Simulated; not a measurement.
What does this script print? It uses the program's Python interface.

Input file `nbfeo4.xyz`:
```text
12
Lattice="4.637 0.0 0.0 0.0 5.607 0.0 -0.00522761 0.0 4.99199726" Properties=species:S:1:pos:R:3:initial_magmoms:R:1 pbc="T T T"
Nb   -0.00130690    4.58428320    1.24799932  0.00
Nb   -0.00392071    1.02271680    3.74399795  0.00
Fe    2.31719310    1.85759910    1.24799932  4.50
Fe    2.31457929    3.74940090    3.74399795  4.50
O     3.55177483    4.95658800    4.58764548  0.00
O     1.07738376    4.95658800    2.90035041  0.00
O     1.07999756    0.65041200    0.40435178  0.00
O     3.55438863    0.65041200    2.09164685  0.00
O     3.41992086    3.45391200    2.08665486  0.00
O     1.21446534    3.45391200    0.40934378  0.00
O     1.21185153    2.15308800    2.90534241  0.00
O     3.41730705    2.15308800    4.58265349  0.00
```

`plan.py`:
```python
'''Dry run for NbFeO4: grids, bands and k-points.'''

from dataclasses import dataclass
from dataclasses import replace
import warnings

import dft as az


@dataclass
class Options:
    xc: str = 'pbesol'
    k_density: float = 3.8
    smearing: str = 'gaussian'
    width_ev: float = 0.15


cfg = Options()

warnings.simplefilter('ignore', az.DeckWarning)

xtal = az.Crystal.from_extxyz('nbfeo4.xyz')

base = (
    xtal.calculation()
    .functional(cfg.xc)
    .kpoints(density=cfg.k_density)
    .occupations(cfg.smearing, width=cfg.width_ev)
    .spin('collinear')
)
for repeats in [(1, 1, 1), (2, 1, 1), (2, 2, 1), (2, 2, 2)]:
    told = replace(base, crystal=xtal.supercell(*repeats)).session().plan(dry_run=True).describe()
    print(repeats, 'bands', told.n_bands, 'plane waves', tuple(told.n_pw_range), 'k-points', len(told.kweights), 'grid', tuple(told.fft_dense), 'operations', told.n_sym_ops)
```

Running `python plan.py` prints:
```text
(1, 1, 1) bands 70 plane waves (2520, 2558) k-points 48 grid (32, 40, 36) operations 4
(2, 1, 1) bands 139 plane waves (5057, 5101) k-points 24 grid (64, 40, 36) operations 8
(2, 2, 1) bands 278 plane waves (10126, 10183) k-points 16 grid (64, 75, 36) operations 16
(2, 2, 2) bands 556 plane waves (20273, 20331) k-points 10 grid (64, 75, 72) operations 32
```

Cost: the run behind this (12 atoms in its input) took 4.8 s (wall time) on one thread of Intel Xeon Platinum 8259CL (Skylake/Cascade Lake). The host was shared, and the program was a development build.
